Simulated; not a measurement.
**Does relaxation matter for the field gradients of ThSiO4?**

Start: an entry of the Crystallography Open Database (COD).

Space group P2_1/c (No. 14); a = 6.5000, b = 6.9740, c = 8.0973 Å, β = 125.95°.

```csv
site,Wyckoff,site symmetry,x,y,z
Th,4e,1,0.8160,0.1550,0.7172
Si,4e,1,0.3097,0.1616,0.6980
O9,4e,1,0.1067,0.3388,0.6100
O13,4e,1,0.3431,0.1060,0.5197
O17,4e,1,0.6029,0.2122,0.8784
O21,4e,1,0.8175,0.4976,0.7549
```

One atom of each set is listed.

Computed with an electronic-structure code: DFT, PBE, plane waves and PAW, scalar-relativistic, 420 eV cutoff, Γ-centred 4×3×3 k-points, Fermi–Dirac smearing 0.02 eV.

The largest force at the start is 2.0 eV/Å. Relaxing the ions at fixed cell moves them by 0.065 Å at most (atom 21, O) and 0.030 Å rms. End positions:

Th (0.8160, 0.1542, 0.7173)
Si (0.3105, 0.1627, 0.6981)
O9 (0.1066, 0.3405, 0.6111)
O13 (0.3460, 0.1066, 0.5198)
O17 (0.6044, 0.2141, 0.8813)
O21 (0.8233, 0.4974, 0.7506)

| site | moved (Å) | first shell before | first shell after | V_zz before (10²¹ V/m²) | η before |
| --- | --- | --- | --- | --- | --- |
| Th | 0.006 | 9 O at 2.39–2.81 Å | 9 O at 2.39–2.81 Å | 34.7 | 0.47 |
| Si | 0.009 | 4 O at 1.58–1.63 Å | 4 O at 1.63–1.64 Å | -2.18 | 0.75 |
| O9 | 0.015 | 1 Si at 1.63 Å | 1 Si at 1.64 Å | 2.92 | 0.31 |
| O13 | 0.019 | 1 Si at 1.63 Å | 1 Si at 1.64 Å | 3.02 | 0.67 |
| O17 | 0.024 | 1 Si at 1.62 Å | 1 Si at 1.63 Å | 3.87 | 0.74 |
| O21 | 0.065 | 1 Si at 1.58 Å | 1 Si at 1.64 Å | 3.72 | 0.65 |

Problem. How do the gradients change?

Solution. 

```csv
site,V_zz after,η after,change of V_zz
Th,34.1,0.47,-0.59
Si,-1.89,0.52,+0.29
O9,3.21,0.32,+0.29
O13,3.46,0.55,+0.44
O17,4.21,0.63,+0.34
O21,4.57,0.48,+0.85
```

The largest change of V_zz is on O21, from 3.72 to 4.57. The whole tensor moves most on Th, by 4.84 along its most changed direction. In per cent, |V_zz| changes by -2 on Th, -13 on Si, +9 to +23 on O (all sites that start above 0.5). Where |V_zz| stays above 0.1, η moves most on Si, from 0.75 to 0.52.

Spin–orbit coupling is left out, which shifts gradients on Th by tens of per cent.
Before: At this cell the PBE pressure is 6 GPa, so with PBE the cell would grow if it were relaxed.

Cost: of two timed runs behind this (inputs of 24 atoms), the shorter took 64 s of wall time and the longer 3.5 min, on one thread of Intel Xeon Platinum 8175M (Skylake/Cascade Lake). Launch command: `dft run input.yaml --threads 1 --pin off --max-ram 3072MiB --backend cpu --events-out ev --progress --plain --runs-dir out`. The hosts were shared, and the program was a development build.
